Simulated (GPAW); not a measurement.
Crystal: TiAu.

```
Au Ti
1.0
     3.25400    0.00000    0.00000
     0.00000    3.25400    0.00000
     0.00000    0.00000    3.25400
Au Ti
1 1
Cartesian
  0.0000 0.0000 0.0000
  1.6270 1.6270 1.6270
```

Measurements of this composition are mostly on another form, of space group No. 51.

| Quantity | Value |
| --- | --- |
| Program | GPAW 26.7.0 |
| Task | single point |
| Functional | PBEsol |
| Potentials or basis | PAW data sets generated in the run's folder for this functional |
| Cutoff | 600 eV |
| Basis | pw |
| k mesh | 8 × 8 × 8 |
| Occupations | fermi-dirac, width 0.05 eV |
| Spin | no spin polarisation |

On this cell: pressure -4.5 GPa; largest force zero by symmetry; band gap on the k mesh none (metal or under the smearing width).

The same run follows on a disturbed copy (atoms moved at random, drawn with an rms of 0.05 Å):

```xyz
2
Lattice="3.2540 0.0000 0.0000 0.0000 3.2540 0.0000 0.0000 0.0000 3.2540" Properties=species:S:1:pos:R:3 pbc="T T T"
Au    0.0138   -0.0448    0.0241
Ti    1.6522    1.6364    1.6327
```

Task: What changes?

Result: The energy (extrapolated to zero smearing) moves by +2.1 meV/atom; pressure -4.3 GPa; largest force 0.149 eV/Å; band gap on the k mesh none (metal or under the smearing width).

Forces in eV/Å, atoms in the order of the input:
```
Au   0.030  0.138 -0.048
Ti  -0.030 -0.138  0.048
```

Stress tensor (GPa, compression positive):
```
-4.33  0.03 -0.01
 0.03 -4.36 -0.06
-0.01 -0.06 -4.34
```

Caveats: with these Cu and Au data sets, volumes or pressures lay over 1.5 % or 2 GPa off other programs in two to four cells of ten.

Of two timed runs behind this (PBEsol single point; inputs of 2 atoms), the shorter took 18 s of wall time and the longer 99 s, on one thread of Arm Neoverse V2. The hosts were shared with other jobs, which can slow a run.
